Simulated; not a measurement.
Input and command of a calculation (plane waves; scalar-relativistic PAW potentials unless the input names others):

```yaml
crystal:
  lattice:
    - [3.1152077839, 0.0, 0.0]
    - [-1.5576038919, 2.6978490789, 0.0]
    - [0.0, 0.0, 5.2139251277]
  atoms:
    - { symbol: Mg, position: [0.3333333333, 0.6666666667, 0.2787889635] }
    - { symbol: Mg, position: [0.6666666667, 0.3333333333, 0.7212110365] }
basis:
  ecutwfc: 420
kpoints:
  mp_grid: { grid: [1, 1, 1] }
hamiltonian:
  xc: pbe
scf:
  occupations: { method: gaussian, width: 0.1 }
  max_iter: 100
output:
  forces: true
  eigenvalues: true
  stress: true
```

```bash
dft run input.yaml --threads 1 --pin off --max-ram 1331MiB --backend cpu --events-out ev --progress --plain --runs-dir out
```

Abridged log:
```
Basis set: ecut = 420 eV, 881 PW (Γ), exchange–correlation on 48×48×72 points (8 copies of the dense FFT grid, shifted against one another)
Bands: 14, of which v1, the nominal top of the filled ones, is band 10 counted from 1 (9 counted from 0)
Symmetry: 12 space group operations
k-points: 1
SCF iter   1: F=—  HF=-3854.014511 eV  |F-HF|=—  |Δ(HF+E_count)|=         —  Δρ=3.12e-2  dr2=8.31e-1  ethr=1.77e-3  ⟨swp⟩=6.0  Hψ=77  notcnv=0
SCF iter   2: F=—  HF=-3853.867971 eV  |F-HF|=—  |Δ(HF+E_count)|=   1.47e-1  Δρ=7.74e-3  dr2=4.88e-2  ethr=1.77e-3  ⟨swp⟩=3.0  Hψ=27  notcnv=0
SCF iter   3: F=—  HF=-3853.864830 eV  |F-HF|=—  |Δ(HF+E_count)|=   3.14e-3  Δρ=4.27e-3  dr2=1.47e-2  ethr=2.44e-4  ⟨swp⟩=2.0  Hψ=15  notcnv=0
SCF iter   4: F=—  HF=-3853.864774 eV  |F-HF|=—  |Δ(HF+E_count)|=   5.61e-5  Δρ=3.93e-3  dr2=1.34e-2  ethr=7.34e-5  ⟨swp⟩=2.0  Hψ=15  notcnv=0
SCF iter   5: F=—  HF=-3853.863962 eV  |F-HF|=—  |Δ(HF+E_count)|=   8.12e-4  Δρ=2.42e-3  dr2=5.03e-3  ethr=6.71e-5  ⟨swp⟩=1.0  Hψ=14  notcnv=0
SCF iter   6: F=—  HF=-3853.863540 eV  |F-HF|=—  |Δ(HF+E_count)|=   4.22e-4  Δρ=8.65e-4  dr2=6.51e-4  ethr=2.52e-5  ⟨swp⟩=1.0  Hψ=14  notcnv=0
SCF iter   7: F=—  HF=-3853.863477 eV  |F-HF|=—  |Δ(HF+E_count)|=   6.30e-5  Δρ=1.71e-4  dr2=2.55e-5  ethr=3.26e-6  ⟨swp⟩=1.0  Hψ=14  notcnv=0
SCF iter   8: F=—  HF=-3853.863514 eV  |F-HF|=—  |Δ(HF+E_count)|=   3.76e-5  Δρ=3.14e-5  dr2=8.58e-7  ethr=1.27e-7  ⟨swp⟩=1.0  Hψ=14  notcnv=0
SCF iter   9: F=-3853.863514 eV  HF=-3853.863514 eV  |F-HF|=4.54e-9  |Δ(HF+E_count)|=   5.66e-8  Δρ=4.26e-6  dr2=1.46e-8  ethr=5.00e-10  ⟨swp⟩=4.0  Hψ=71  notcnv=0
SCF 1 converged in 9 iterations: F = -3853.863514 eV  dr2 = 1.46e-8
SCF converged after 9 iterations
Free energy (F): -3853.863514 eV
Harris-Foulkes:  -3853.863514 eV  (|F-HF|=4.54e-9)
Internal energy: -3853.770228 eV  (E = F + TS)
E sigma→0 (E₀):  -3853.816871 eV
Entropy (-TS):   -0.093286 eV (-46.643 meV/atom)
Fermi energy:    4.386241 eV
--- Forces (eV/Å), atoms counted from 1 ---
  atom   1  Mg     0.00000000     0.00000000    -2.06773279
  atom   2  Mg     0.00000000     0.00000000     2.06773279
--- Stress (GPa, compression-positive) ---
      -32.983279       0.000000       0.000000
        0.000000     -32.983279       0.000000
        0.000000       0.000000      30.329375
  P = ⅓ Tr σ = -11.8791 GPa (-118.791 kbar)
```

Question: Find the fault.

Answer: The fault is one k-point for a small cell (kpoints.mp_grid.grid: [15, 15, 8] → [1, 1, 1], the first being the value of the sound run). Setting it back cures it. The run converged all the same, with an energy at zero smearing 3.2 eV/atom below the reference's, pressure -11.88 GPa, largest force 2.068 eV/Å, gap on the mesh 0.09 eV, so convergence alone doesn't show that an input is right. A reference run from the same start on usual settings converged with pressure 3.19 GPa, largest force 0.915 eV/Å, no gap on the mesh.

Time and hardware: of two timed runs behind this (inputs of 2 atoms), the shorter needed 1.1 s of wall time and the longer 13 s, on one thread (processor not recorded). Of these: PBE single point, 13 s. The program was a development build.
